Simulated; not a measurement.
TaTi under changes of volume

One of the cells (17.573 Å³/atom); the others are scaled copies at fixed shape and fractional positions:

```xyz
2
Lattice="1.6329 -2.2975 0.0000 1.6329 2.2975 0.0000 0.0000 0.0000 4.6841" Properties=species:S:1:pos:R:3 pbc="T T T"
Ta    0.0000    0.0000    0.0000
Ti    1.6329    0.0000    2.3421
```

The cell comes from a database or a generator and needn't be the stable form of this composition.

```yaml
Program: an electronic-structure code
Functional: PBEsol
Potentials_or_basis: built-in PAW
Cutoff: "420 eV (not typed: the program's choice for these potentials)"
k_mesh: 10 × 10 × 6
Occupations: fermi-dirac, width 0.05 eV
Spin: no spin polarisation
```

| volume (Å³/atom) | energy over the lowest point (meV/atom) | pressure (GPa) |
| --- | --- | --- |
| 16.518 | 8.16 | 5.4 |
| 16.870 | 0.40 | 1.9 |
| 17.221 | 0.00 | -1.4 |
| 17.573 | 6.36 | -4.3 |
| 17.924 | 18.91 | -7.0 |
| 18.276 | 37.14 | -9.5 |
| 18.627 | ? | ? |

Problem. What does the run at 18.627 Å³/atom give?

Solution. Energy over the lowest point 60.59 meV/atom; pressure -11.8 GPa.

Worked out: A Birch-Murnaghan fit of order 3 (a polynomial in V^(-2/3)) to the other rows has its minimum at 17.06 Å³/atom with B0 = V·E''(V) = 155 GPa and B' = 3.2 at fixed shape and positions, which overstates the stiffness. It gives 60.53 meV/atom at 18.627 Å³/atom, against the run's 60.59, and -dE/dV = -11.8 GPa, against -11.8.

Energies are extrapolated to zero smearing.

Caveats: the PAW data sets come from PBE, with cores solved anew for the run's functional, which leaves a small shift of forces and pressure.

Run times: 7 timed runs behind this (PBEsol single point; inputs of 2 atoms) took 3.4 to 4.7 s of wall time each (median 4.3 s), on one thread of Intel Xeon at 2.3 GHz. Launch command: `dft run input.yaml --threads 1 --pin off --max-ram 3584MiB --backend cpu --events-out ev --progress --plain --runs-dir out`. The hosts were shared, so the times are rough. The program was a development build.
